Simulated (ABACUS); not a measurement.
CsI:

```xyz
2
Lattice="4.5667 0.0000 0.0000 0.0000 4.5667 0.0000 0.0000 0.0000 4.5667" Properties=species:S:1:pos:R:3 pbc="T T T"
Cs    0.0000    0.0000    0.0000
I     2.2833    2.2833    2.2833
```

```yaml
Program: ABACUS 3.10.1
Task: single point
Functional: PBE
Potentials_or_basis: PseudoDojo NC SR 0.4.1 PBE standard
Cutoff: 1361 eV
Density_cutoff: 5442 eV
Basis: DZP LCAO (the cutoffs set its grid)
k_mesh: 6 × 6 × 6
Occupations: fermi-dirac, width 0.05 eV
Spin: no spin polarisation
```

On this cell: pressure 0.9 GPa; largest force zero by symmetry; band gap on the k mesh 3.91 eV, indirect (least direct gap 4.00 eV).

The same run follows on a disturbed copy (atoms moved at random, drawn with an rms of 0.05 Å):

```xyz
2
Lattice="4.5667 0.0000 0.0000 0.0000 4.5667 0.0000 0.0000 0.0000 4.5667" Properties=species:S:1:pos:R:3 pbc="T T T"
Cs    0.0164   -0.0009    0.0407
I     2.3118    2.2865    2.2392
```

**Question.** What does the disturbed cell give?

**Answer.** The energy moves by +1.7 meV/atom; pressure 0.9 GPa; largest force 0.079 eV/Å; band gap on the k mesh 3.91 eV, indirect (least direct gap 4.00 eV).

Forces on the atoms (eV/Å):
```
Cs   0.011  0.004 -0.078
I   -0.011 -0.004  0.078
```

Caveats: the atomic orbitals were generated for these runs and aren't a published set; spin-orbit coupling is left out, which moves the levels of the heavy elements; the basis of atomic orbitals isn't converged, which shifts pressures, moduli and gaps.

A k mesh can miss the band edges.

Cost: of two timed runs behind this (PBE single point; inputs of 2 atoms), the shorter took 7 s of wall time and the longer 9.2 s, on 4 MPI ranks of AMD EPYC 7B13 (Zen 3). Launch command: `OMP_NUM_THREADS=1 mpirun -np 4 abacus > log`. The hosts were shared with other jobs, which can slow a run.
